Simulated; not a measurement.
CaIrO3, settings compared

input.yaml:

```yaml
crystal:
  lattice:
    - [1.55117106, 4.88722064, 0.0]
    - [1.55117106, -4.88722064, 0.0]
    - [0.0, 0.0, -7.220366]
  atoms:
    - { symbol: Ca, position: [0.25028, 0.74972, 0.013] }
    - { symbol: Ca, position: [0.74972, 0.25028, 0.513] }
    - { symbol: Ir, position: [0.0002, 0.9998, 0.761] }
    - { symbol: Ir, position: [0.9998, 0.0002, 0.261] }
    - { symbol: O, position: [0.92547, 0.07453, 0.00793] }
    - { symbol: O, position: [0.07453, 0.92547, 0.50793] }
    - { symbol: O, position: [0.62873, 0.37127, 0.80835] }
    - { symbol: O, position: [0.37127, 0.62873, 0.30835] }
    - { symbol: O, position: [0.62505, 0.37495, 0.20729] }
    - { symbol: O, position: [0.37495, 0.62505, 0.70729] }
  symmetry: { tolerance: 0.0003 }
kpoints:
  mp_grid: { grid: [6, 6, 3], shift: [0, 0, 0] }
magnetization:
  spin_polarized: false
scf:
  occupations: { method: gaussian, width: 0.1702 }
hamiltonian:
  pseudopotentials: { kind: paw }
  xc: r2scan
  hubbard:
    projectors: all-electron-ortho-atomic
    sites: [{ species: Ir, l: d, u_eff: 1.78 }]
basis:
  ecutwfc: 500
output:
  forces: true
  stress: true
  eigenvalues: true
```

Run with:

```bash
dft run input.yaml --threads 1 --pin off --max-ram 2560MiB --backend cpu --events-out ev --progress --plain --runs-dir out
```

Origin of the cell: a database entry, scaled a little.

Output of this run (shortened):

```
SCF iter   1: F=—  HF=-30954.270899 eV  Δρ=9.89e-2  dr2=1.34e1  dr2_τ=7.20e-1
SCF iter   2: F=—  HF=-30953.608844 eV  Δρ=5.72e-2  dr2=5.00e0  dr2_τ=1.21e-1  defer=95
SCF iter   3: F=—  HF=-30952.994760 eV  Δρ=2.36e-2  dr2=8.41e-1  dr2_τ=1.05e-1  defer=93
SCF iter   4: F=—  HF=-30952.844862 eV  Δρ=9.12e-3  dr2=2.22e-1  dr2_τ=9.80e-3  defer=95
SCF iter   5: F=—  HF=-30952.801048 eV  Δρ=4.25e-3  dr2=2.00e-2  dr2_τ=3.24e-3  defer=95
[… 2 lines left out …]
SCF iter   8: F=—  HF=-30952.801897 eV  Δρ=6.17e-4  dr2=3.72e-4  dr2_τ=1.38e-5  defer=94
SCF iter   9: F=—  HF=-30952.801854 eV  Δρ=1.87e-4  dr2=4.06e-5  dr2_τ=1.50e-6  defer=94
SCF iter  10: F=—  HF=-30952.802063 eV  Δρ=3.49e-5  dr2=1.80e-6  dr2_τ=9.59e-8  defer=94
SCF iter  11: F=—  HF=-30952.802063 eV  Δρ=3.02e-5  dr2=8.76e-7  dr2_τ=1.16e-7  defer=94
SCF iter  12: F=-30952.802063 eV  HF=-30952.802063 eV  Δρ=5.29e-6  dr2=3.44e-8  dr2_τ=3.36e-9
SCF 1 converged in 12 iterations: F = -30952.802063 eV  dr2 = 3.44e-8
SCF converged after 12 iterations
Free energy (F): -30952.802063 eV
Harris-Foulkes:  -30952.802063 eV  (|F-HF|=2.84e-10)
Internal energy: -30952.710546 eV  (E = F + TS)
E sigma→0 (E₀):  -30952.756305 eV
Entropy (-TS):   -0.091517 eV (-9.152 meV/atom)
Fermi energy:    12.954481 eV
--- Per-component energies (eV) ---
  E_band       = -665.783211
  E_kinetic    = 2870.436044
  E_local      = -6282.228765  (includes V_loc(G=0)·N_el)
  E_nonlocal   = 561.267419
  E_hartree    = 2300.334810
  E_xc         = -1226.931172
  E_vxc        = -1689.207168  (∫ρ·V_xc dr)
  E_hubbard    = 2.631169  (on-site DFT+U / exact-exchange correction)
  E_vhub       = -7.386137  (the Hubbard potential's part of the band-sum identity)
  E_paw        = -21187.022311  (= ΣΔE_a)
  E_vpaw       = -823.014346  (= ΣTr[D̂ρ^β])
  E_aug_tail   = 0.006011  (compensation charges beyond the density's cutoff)
  E_vtau       = 103.673618  (kinetic-family band-sum trace: ∫τ·v_τ [+ j·A + Jᵃ·Aᵃ] dr)
  E_ewald      = -7989.936989
  E_core_change = -1.266763  (= ΣΔE_core)
  E_smearing   = -0.091517  (= −TS)
  Σ components = -30952.802063   (vs F -30952.802063, Δ=0.00e0)
[… 7 lines left out …]
  atom   7  O     -0.000000     0.165882    -0.218707
  atom   8  O     -0.000000    -0.165882    -0.218707
  atom   9  O      0.000000     0.429059    -0.033564
  atom  10  O     -0.000000    -0.429059    -0.033564
  max |Σ_I F_I| component: 1.64e-4 eV/Å
--- Stress (GPa, compression-positive) ---
       11.744924      -0.000000       0.000000
       -0.000000       4.901138      -0.000000
        0.000000      -0.000000       6.356346
  P = ⅓ Tr σ = 7.6675 GPa (76.675 kbar)
Occupation matrices written to <dir>
```

The same input was run again with these changes:

1. `basis.ecutrho_ratio` default → 9; `scf.occupations.width` 0.1702 → default; `scf.occupations.method` gaussian → tetrahedron; `hamiltonian.dispersion` default → d3bjatm
2. `kpoints.mp_grid.shift` [0, 0, 0] → [0.5, 0.5, 0.5]; `kpoints.mp_grid.grid` [6, 6, 3] → [2, 2, 1]
3. `basis.xc_grid` default → 1
4. `magnetization` { spin_polarized: false } → { spin_polarized: true, spin_orbit: true }; `hamiltonian.pseudopotentials` { kind: paw } → { kind: nc }; `scf.max_iter` default → 50; typed moments: none

```
 run            end  SCF iterations  P (GPa)  max force component (eV/Å)  moment (μB)  ΔE(σ→0) (meV/atom)
base      converged              12     7.67                       0.648            –                   0
   1      converged              12     6.25                       0.622            –                   –
   2      converged              12     7.89                       0.970            –               -0.87
   3      converged              12     7.68                       0.650            –                0.05
   4  input refused               0        –                           –            –                   –
```

Energies are compared only where functional, datasets, charge and starting cell are the same.

Not properties of the system: run 2 (too coarse or loose: `kpoints.mp_grid.grid` = [2, 2, 1]).

Caveats of the base run: no moments, though an odd count or open d shells may carry them; no spin-orbit coupling, though heavy elements are present; the k mesh is coarse if the cell is a metal; wide smearing.

Run 1: forces and stress under tetrahedra may miss the slope of the energy.

Time of the base run: 24 s on 1 thread of Intel(R) Xeon(R) 6975P-C (Granite Rapids) (shared host), peak memory 0.98 GiB, from the program's own first density.
